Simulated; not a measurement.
**From a trial cell to the properties of LaRhSi3**

**What was measured.** From “Specific heat and \muSR study on the noncentrosymmetric superconductor LaRhSi3”, 2011, arxiv:1108.0193, for a powder of LaRhSi3 at 300 K: lattice constant a 4.2694 ± 0.0003 Å; lattice constant c 9.8357 ± 0.001 Å.

The results are compared with them further down.

Level of theory: DFT, r²SCAN, scalar-relativistic, no spin polarisation; plane waves to 500 eV with PAW datasets, Γ-centred 10×10×10 mesh, 0.05 eV Gaussian smearing; PAW files: the program's generated set soft_2.

The chain of runs began from a structure of the Materials Project database, expanded in volume; all values here are this work's own. Such entries can be computed or ordered models and not known phases.

The start:

```
CELL_PARAMETERS angstrom
-2.13487 2.13487 4.93463
2.13487 -2.13487 4.93463
2.13487 2.13487 -4.93463
ATOMIC_POSITIONS crystal
La 0.99950 0.99950 0.00000
Rh 0.65453 0.65453 0.00000
Si 0.41193 0.41193 0.00000
Si 0.26202 0.76202 0.50000
Si 0.76202 0.26202 0.50000
```

The runs in order:

| run | level | k-mesh | kind | V (Å³/atom) | P (GPa) | E − E(final) (meV/atom) | gap on the mesh (eV) |
| --- | --- | --- | --- | --- | --- | --- | --- |
| 1 | PBE, 420 eV | 6×6×6 | cell and atoms relaxed | 18.14 | 0.0 | – | metal |
| 2 | r²SCAN | 10×10×10 | shape and atoms relaxed, volume fixed | 18.14 | -0.9 | 0.5 | metal |
| 3 | r²SCAN | 10×10×10 | shape and atoms relaxed, volume fixed | 18.03 | -0.2 | 0.0 | metal |
| 4 | r²SCAN | 10×10×10 | shape and atoms relaxed, volume fixed | 18.00 | 0.0 | 0.0 | metal |

Cell and atoms are those of this level's equilibrium.

The final structure (symmetry read at 0.01 Å). It takes space group I4mm (No. 107, tetragonal). The conventional cell has a = 4.273 Å, b = 4.273 Å, c = 9.857 Å, α = 90.00°, β = 90.00°, γ = 90.00°. La (site symmetry 4mm) is surrounded by 12 Si at 3.15 to 3.35 Å and 5 Rh at 3.38 to 3.41 Å. Rh (site symmetry 4mm) is surrounded by 5 Si at 2.39 to 2.40 Å. Si (site symmetry 4mm) is surrounded by 1 Rh at 2.40 Å and 4 Si at 2.59 Å. Si (site symmetry 2mm) has 2 Rh at 2.39 Å and 2 Si at 2.59 Å as nearest neighbours. (Shells end 15 % past the nearest neighbour.)

- At the final geometry the gap, band path included, is zero (metallic).
- The equation of state gives B0 = 121 GPa and B0′ = 4.6.
- Against the elements' standard states, run alike and uncorrected, the formation energy is -0.86 eV/atom.
- The runs in the table took roughly 12 core-minutes.

**Against experiment.** A measured lattice constant a of LaRhSi3 is 4.2694 Å (300 K; powder; “Specific heat and \muSR study on the noncentrosymmetric superconductor LaRhSi3”, 2011, arxiv:1108.0193); the calculated 4.273 Å misses it by +0.1 %. Measured lattice constant c of LaRhSi3: 9.8357 Å (300 K; powder; “Specific heat and \muSR study on the noncentrosymmetric superconductor LaRhSi3”, 2011, arxiv:1108.0193). This calculation gives 9.857 Å (+0.2 %). The calculation is for a static lattice, without zero-point motion or thermal expansion.

No spin–orbit coupling, a notable omission for heavy elements.
